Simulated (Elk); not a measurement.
# ZnF2 (P4_2/mnm): what TB-mBJ changes

```
Zn F
1.0
     4.70480    0.00000    0.00000
     0.00000    4.70480    0.00000
     0.00000    0.00000    3.13380
Zn F
2 4
Direct
  0.00000 0.00000 0.00000
  0.50000 0.50000 0.50000
  0.30240 0.30240 0.00000
  0.19760 0.80240 0.50000
  0.69760 0.69760 0.00000
  0.80240 0.19760 0.50000
```

Level of theory, where no other is named: LDA, all-electron APW+lo in Elk 11.2.3 with local patches, scalar-relativistic. k mesh 4×4×6, Fermi-Dirac smearing of 0.027 eV, RKmax 7.5. Cell and positions are as listed in the database, not relaxed.

**Question.** The LDA gap on a 6×6×8 mesh is 3.351 eV. What does the TB-mBJ potential give (6×6×8 mesh)?

**Answer.** 6.913 eV with c = 1.539; the least direct gap is 6.913 eV.

**Question.** How do the band masses compare? Directions are Cartesian, branches that no parabola fits are left out, and branches are counted from each run's own edge, so equal numbers needn't be the same band.

**Answer.** LDA:

```json
{
 "Band gap": "3.351 eV"
}
```

| side | k a (r.l.u.) | k b (r.l.u.) | k c (r.l.u.) | direction | number | level from edge (eV) | band mass (mₑ) |
| --- | --- | --- | --- | --- | --- | --- | --- |
| valence | 0 | 0 | 0 | x | 3 | -0.352 | -5.79 |
| valence | 0 | 0 | 0 | x | 2 | -0.352 | -11.2 |
| conduction | 0 | 0 | 0 | x | 1 | 0 | 0.434 |
| conduction | 0 | 0 | 0 | z | 1 | 0 | 0.398 |
| valence | 0 | 0 | 0 | x+y | 3 | -0.352 | -4.04 |
| conduction | 0 | 0 | 0 | x+y | 1 | 0 | 0.434 |
| valence | 0 | 0 | 0 | x+y+z | 3 | -0.352 | -2.13 |
| valence | 0 | 0 | 0 | x+y+z | 2 | -0.352 | -3.19 |
| conduction | 0 | 0 | 0 | x+y+z | 1 | 0 | 0.421 |

TB-mBJ:

```json
{"Band gap": "6.913 eV"}
```

| side | k a (r.l.u.) | k b (r.l.u.) | k c (r.l.u.) | direction | number | level from edge (eV) | band mass (mₑ) |
| --- | --- | --- | --- | --- | --- | --- | --- |
| valence | 0 | 0 | 0 | x | 3 | -0.43 | -7.36 |
| valence | 0 | 0 | 0 | x | 2 | -0.43 | -11.2 |
| conduction | 0 | 0 | 0 | x | 1 | 0 | 0.594 |
| conduction | 0 | 0 | 0 | z | 1 | 0 | 0.557 |
| valence | 0 | 0 | 0 | x+y | 3 | -0.43 | -4.52 |
| conduction | 0 | 0 | 0 | x+y | 1 | 0 | 0.594 |
| valence | 0 | 0 | 0 | x+y+z | 3 | -0.43 | -3.07 |
| valence | 0 | 0 | 0 | x+y+z | 2 | -0.43 | -5.5 |
| conduction | 0 | 0 | 0 | x+y+z | 1 | 0 | 0.58 |

Keep in mind: TB-mBJ has no energy functional, levels alone carry meaning; semilocal gaps are low, and what follows the gap (onsets, screening, light masses) shifts with it; this read-out of Elk was held against a second program or published values on a few crystals only; TB-mBJ tends to narrow bands, so its masses often come out heavy.

Time and hardware: 5 timed runs behind this (inputs of 6 atoms) needed 27 to 98 s of wall time each (median 51 s), on 2 threads of Arm Neoverse N1. Launch command: `OMP_NUM_THREADS=2 elk`. The hosts were shared with other jobs, which can slow a run.
